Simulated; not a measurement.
# LaSb: the effect of functional

LaSb:

```
CELL_PARAMETERS angstrom
0.00000 3.24500 3.24500
3.24500 0.00000 3.24500
3.24500 3.24500 0.00000
ATOMIC_POSITIONS crystal
La 0.00000 0.00000 0.00000
Sb 0.50000 0.50000 0.50000
```

Alike in all runs:

| Item | Value |
| --- | --- |
| Program | unnamed code |
| Task | band structure |
| Potentials or basis | all-electron LAPW, scalar-relativistic |
| Basis error allowed | 0.001 eV/atom |
| k mesh | 7 × 7 × 7 |
| Occupations | fermi-dirac, width 0.05 eV |
| Spin | no spin polarisation |

```tsv
functional	cutoff	pressure (GPa)
PBEsol	163 eV (chosen from the basis error)	-0.9
LDA	162 eV (chosen from the basis error)	?
r2SCAN	163 eV (chosen from the basis error)	2.0
```

Q: What does the run with functional LDA give?

A: Pressure -2.3 GPa.

Run times: 3 timed runs behind this (inputs of 2 atoms) took 7.1 to 9.2 s of wall time each, on 2 threads of Arm Neoverse V1. The hosts were shared with other jobs. The program was a development build.
